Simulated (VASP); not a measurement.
The system is BPO4.

```
P O B
1.0
    -2.16600    2.16600    3.32000
     2.16600   -2.16600    3.32000
     2.16600    2.16600   -3.32000
P O B
1 4 1
Cartesian
  0.0000 0.0000 0.0000
  3.2057 0.5978 -0.8698
  1.5682 1.0397 4.1898
  -1.0397 1.5682 2.4502
  0.5978 1.1263 0.8698
  0.0000 2.1660 1.6600
```

- Program: VASP 6.6.1
- Task: relaxation of cell and atoms
- Functional: PBE
- Dispersion: D3
- Potentials or basis: VASP PAW PBE potentials, release 64 (P, O, B)
- Cutoff: 600 eV
- k mesh: 9 × 9 × 9
- Occupations: fermi-dirac, width 0.05 eV
- Spin: no spin polarisation

At the start: pressure 5.7 GPa; volume 10.38 Å³/atom.

Task: How do energy, volume and symmetry change on relaxing?

Result: Over 8 steps the energy falls by 16.5 meV/atom and the volume is 10.65 Å³/atom (+2.6 %); space group I-4 (No. 82, to 0.05 Å).

Step by step:
```
step  energy change (eV)  largest force (eV/Å)  pressure (GPa)  volume (Å³)
   1              0.0000                1.4432            5.72        62.30
   2              0.1746                2.6872           -2.71        65.71
   3             -0.0896                0.3333            1.86        63.49
   4             -0.0896                0.3141            1.95        63.46
   5             -0.0857                0.4000           -3.19        64.69
   6             -0.0959                0.1351           -0.39        63.99
   7             -0.0983                0.0673           -0.20        63.95
   8             -0.0991                0.0031           -0.03        63.91
```

Final structure:
```
CELL_PARAMETERS angstrom
-2.18401 2.18401 3.34959
2.18401 -2.18401 3.34959
2.18401 2.18401 -3.34959
ATOMIC_POSITIONS crystal
P 0.00000 0.00000 0.00000
O 0.01337 0.61419 0.88122
O 0.86785 0.98663 0.60082
O 0.73297 0.13215 0.11878
O 0.38581 0.26703 0.39918
B 0.75000 0.25000 0.50000
```

Cost: the PBE+D3 cell relaxation behind this (6 atoms in its input) took 9.1 min of wall time on one MPI rank of Intel Xeon 6975P-C (Granite Rapids). Command: `mpirun -np 1 vasp_std > vasp.out`. The host was shared, so the time is rough.
